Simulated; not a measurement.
ZrSi: the relaxed cell by functional

The starting cell is an entry of the Crystallography Open Database (1969):

```xyz
4
Lattice="1.8820 -4.9585 0.0000 1.8820 4.9585 0.0000 0.0000 0.0000 3.7480" Properties=species:S:1:pos:R:3 pbc="T T T"
Zr    1.8820    1.4439    0.9370
Zr    1.8820   -1.4439    2.8110
Si    1.8820    4.1889    0.9370
Si    1.8820   -4.1889    2.8110
```

Atoms and cell were relaxed at zero pressure with plane-wave PAW DFT (one set of PAW datasets, made under PBE, for all functionals; 420 eV; 7×7×7 Γ-centred mesh, fermi-dirac occupations of width 0.100 eV; no spin polarisation, no spin-orbit coupling, no dispersion correction), keeping the symmetry (Cmcm, No. 63).

**Question.** How do the functionals compare with each other and with the entry?

**Answer.** The relaxed conventional cells:

```tsv
functional	a (Å)	b (Å)	c (Å)	volume (Å³/atom)	formation energy (eV/atom)
LDA	3.716	9.812	3.714	16.92	-1.028
PBEsol	3.739	9.873	3.739	17.26	-1.027
PBE	3.781	9.953	3.766	17.72	-0.946
the entry	3.764	9.917	3.748	17.49	–
```

LDA gives the smallest volume and PBE the largest, 4.7 % more, the usual order, since LDA overbinds and PBE's gradient terms loosen the lattice. Against the entry's volume: LDA -3.2 %, PBEsol -1.3 %, PBE +1.3 %; PBEsol and PBE come about as near. The formation energies span 0.08 eV an atom.

Caveats: each relaxation keeps the start's symmetry, so a distorted cell may lie lower; computed cells are at 0 K with fixed nuclei, while the entry holds thermal expansion, often some tenths of a per cent in volume and more in soft crystals; formation energies are at zero smearing against the elements' usual phases under the same functional, gases as free molecules, uncorrected.

Timing: 4 timed runs behind this (inputs of 4 atoms) took 17 to 23 s of wall time each, on 2 threads of Arm Neoverse V1. Launch command: `dft run input.yaml --threads 2 --pin off --max-ram 5632MiB --backend cpu --events-out ev --progress --plain --runs-dir out`. The hosts were shared, and the program was a development build.
